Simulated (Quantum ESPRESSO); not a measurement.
The system is HgS.

```
CELL_PARAMETERS angstrom
0.00000 2.79076 2.79076
2.79076 0.00000 2.79076
2.79076 2.79076 0.00000
ATOMIC_POSITIONS crystal
Hg 0.00000 0.00000 0.00000
S 0.50000 0.50000 0.50000
```

Measurements of this composition are mostly on another form, of space group No. 152.

Base run:

- Program: Quantum ESPRESSO 7.5
- Functional: PBE
- Potentials or basis: SG15 PBE 1.2
- Cutoff: 898 eV
- Density cutoff: 3592 eV
- k mesh: 8 × 8 × 8
- Occupations: fermi-dirac, width 0.05 eV
- Spin: no spin polarisation

Its results: band gap on the k mesh none (metal or under the smearing width); pressure -0.6 GPa.

Question: The run is repeated on the same cell with these changes: functional from PBE to PBEsol. What comes out?

Answer: Band gap on the k mesh none (metal or under the smearing width); pressure -4.8 GPa.

PBEsol binds more tightly than PBE, so the same cell stands under less pressure.

Caveats: spin-orbit coupling is left out, which moves the levels of the heavy elements; the potentials were made for another functional, which shifts forces and pressure (some runs).

Wall time of the runs with 2 atoms in the input: PBE band structure, 81 s; PBEsol band structure, 83 s. They ran on one thread of Arm Neoverse V1. The times give a sense of scale, and aren't a controlled comparison. The hosts were shared with other jobs, which can slow a run.
